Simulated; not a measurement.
## Pressure against volume in HoAu₄

The cell was found by a structure search, and a cell as deposited in COD relaxes into it.

Computed with DFT PBE, scalar-relativistic, plane waves, PAW, and for the lanthanide a 4f-in-core norm-conserving potential. Plane waves to 690 eV, an 8×8×8 mesh through Γ for the 5-atom cell and 0.10 eV Gaussian smearing; no spin polarisation.

```xyz
5
Lattice="-3.3869 3.3869 2.1074 3.3869 -3.3869 2.1074 3.3869 3.3869 -2.1074" Properties=species:S:1:pos:R:3 pbc="T T T"
Ho    0.0000    0.0000    0.0000
Au    1.3497    4.0593    0.0000
Au    0.6723    2.0373    2.1074
Au    2.0373   -0.6723    2.1074
Au    2.7146    1.3497    0.0000
```

The cell was set to several volumes, with shape and atoms relaxed at each where symmetry leaves them free. Pressure is positive in compression, and energies count from the lowest row. No row has a gap on its mesh.

```csv
row,V (Å³/atom),P (GPa),ΔE (meV/atom)
1,17.019,21.25,134.3
2,17.599,?,?
3,18.180,8.62,29.1
4,18.760,3.90,6.8
5,19.340,0.00,0.0
6,19.920,-3.20,6.0
7,20.500,-5.82,22.6
8,21.274,-8.56,57.7
```

Question: Find B = −V·ΔP/ΔV from rows 4 and 6 and from rows 1 and 3, and from the two its slope B′ and its value B0 at zero pressure.

Answer: Rows 4 and 6 give −(18.760 + 19.920)/2 × (-3.20 − (3.90))/(19.920 − 18.760) = 118.4 GPa at a mean pressure of 0.35 GPa. Rows 1 and 3 give −(17.019 + 18.180)/2 × (8.62 − (21.25))/(18.180 − 17.019) = 191.5 GPa at a mean pressure of 14.93 GPa. So B′ = (191.5 − 118.4)/(14.93 − (0.35)) = 5.01 and B0 = 118.4 − 5.01 × (0.35) = 116.6 GPa. A third-order Birch–Murnaghan fit to all the energies gives B0 = 117.3 GPa and B′ = 5.5.

Question: Estimate the pressure and energy of row 2.

Answer: From row 5, V0 = 19.340 × (1 + (0.00)/116.6) = 19.340 Å³/atom. Murnaghan's form P = (B0/B′)·[(V0/V)^B′ − 1] gives (116.6/5.01) × [(19.340/17.599)^5.01 − 1] = 14.06 GPa; the computed pressure is 14.33 GPa, so the estimate is off by -0.27 GPa. The work of compression from row 3, with the mean of the two pressures, gives ΔE = 29.1 + (14.06 + 8.62)/2 × (18.180 − 17.599)/160.2 × 1000 = 70.2 meV/atom (1 eV/Å³ = 160.2 GPa); the computed value is 70.3 meV/atom.

Spin–orbit coupling, which can matter for Au, is left out. All volumes keep the k mesh of the relaxed cell. A later test with randomly moved atoms came back to the same energy, though modes that don't fit the test's cell weren't probed.

The lanthanide is trivalent by construction, without f bands, f moments or other valences.

Wall time of the runs with 5 atoms in the input, where recorded: PBE fixed-volume relaxation (7 runs), 85 s to 2.7 min each; PBE cell relaxation (4 runs), 50 s to 4 min each. They ran on one thread of Arm Neoverse V1. Launch command: `dft run input.yaml --threads 1 --pin off --max-ram 2816MiB --backend cpu --events-out ev --progress --plain --runs-dir out`. Each time covers all that its run computed. The hosts were shared, and the program was a development build.
